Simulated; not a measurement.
Bands of Li

```
Li
1.0
     3.01480    0.00000    0.00000
    -1.50740    2.61089    0.00000
     0.00000    0.00000    5.10832
Li
2
Direct
  0.33333 0.66667 0.25000
  0.66667 0.33333 0.75000
```

Atoms are numbered in the order listed.

Conventional cell: a = 3.015 Å, b = 3.015 Å, c = 5.108 Å, α = 90.00°, β = 90.00°, γ = 120.00°. Li (atom 1) has 12 Li at 3.01 to 3.09 Å as nearest neighbours.

Structure from Materials Project entry mp-10173 (possibly hypothetical), not relaxed further.

These are results of DFT, r2SCAN, all-electron LAPW, scalar-relativistic, not measurements.

Numerical set-up: a Γ-centred 14×14×7 k mesh, Fermi–Dirac smearing of 0.05 eV, basis error target 1 meV/atom, no spin polarisation.

Points in fractions of the reciprocal vectors of this cell: Γ (0, 0, 0), M (0.5, 0, 0), K (0.333, 0.333, 0), A (0, 0, 0.5), L (0.5, 0, 0.5), H (0.333, 0.333, 0.5). The path joins them by straight lines in the order Γ–M–K–Γ–A–L–H–A–L; legs that retrace an earlier one aren't tabulated. Energies are in eV from the Fermi level.

Question: Is there a gap?

Answer: none: bands cross the Fermi level, a metal.

Question: List the levels between -14 and 3 eV at the symmetry points.

Answer: 
Γ: -3.92, -0.20, 2.84
M: 0.01, 1.22
K: 1.56, 2.57 (×2)
A: -2.75 (×2)
L: 0.82 (×2)
H: 2.51 (×2)

Cost: the run behind this (2 atoms in its input) took 1.9 s of wall time on one thread of Intel Xeon 6975P-C (Granite Rapids), with a peak memory of 0.25 GiB. Command: `dft run input.yaml --threads 1 --pin off --max-ram 2048MiB --backend cpu --events-out ev --progress --plain --runs-dir out`. The host was shared, so the time is rough. The program was a development build.
